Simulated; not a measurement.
**SrClF: what symmetry allows forces and stress to be**

```yaml
crystal:
  lattice:
    - [4.13972, 0.00000, 0.02958]
    - [0.00000, 4.36153, 0.00000]
    - [0.04989, 0.00000, 6.89444]
  atoms:
    - { symbol: Sr, position: [0.48694, 0.00000, 0.21083] }
    - { symbol: Sr, position: [0.99777, 0.50000, 0.79360] }
    - { symbol: Cl, position: [0.47563, 0.00000, 0.66023] }
    - { symbol: Cl, position: [0.99453, 0.50000, 0.35192] }
    - { symbol: F, position: [0.02252, 0.00000, 0.98819] }
    - { symbol: F, position: [0.52260, 0.50000, 0.99523] }
```

Level of theory: DFT PBEsol, scalar-relativistic, plane waves, PAW.

Cutoff 420 eV; k points 6×6×4 on the computed 6-atom cell (Γ-centred); Gaussian smearing, width 0.02 eV; no spin polarisation.

This distorted cell has space group Pm, with 2 operations.

Without a calculation: in which directions can each atom feel a force?

A force must be left unchanged by every operation that keeps its atom in place, so it lies in the space that those operations leave fixed. Atoms that the group maps onto each other feel forces of one size.
```csv
atom,site symmetry,operations at the site,equivalent to atom,allowed force (Cartesian)
Sr1,m,2,1,"in the plane normal to (0.00, 1.00, 0.00)"
Sr2,m,2,2,"in the plane normal to (0.00, 1.00, 0.00)"
Cl3,m,2,3,"in the plane normal to (0.00, 1.00, 0.00)"
Cl4,m,2,4,"in the plane normal to (0.00, 1.00, 0.00)"
F5,m,2,5,"in the plane normal to (0.00, 1.00, 0.00)"
F6,m,2,6,"in the plane normal to (0.00, 1.00, 0.00)"
```

That leaves 12 independent force components of 18, tied by 2 conditions that the forces sum to zero, so 10 remain. A relaxation in this cell that keeps the symmetry moves the atoms in these directions alone.

And the stress tensor?

It must be invariant under the point group, which leaves 4 independent components: yz, xy vanish.

Do the computed values obey this?

Yes. Forces (eV/Å):
```
Sr1  0.181  0.000 -0.712
Sr2  0.194  0.000  0.436
Cl3  0.256  0.000 -0.557
Cl4 -0.008  0.000  0.041
F5  -0.311  0.000  0.530
F6  -0.312  0.000  0.262
```

Stress (GPa, compression positive, xx yy zz yz xz xy): -2.48 -5.40 -2.88 0.00 -0.62 0.00. The program imposes the same operations on density, forces and stress, so this confirms the analysis and is no independent test of the calculation.

Cost: the PBEsol single point behind this (6 atoms in its input) took 15 s of wall time on one thread (processor not recorded). The program was a development build.
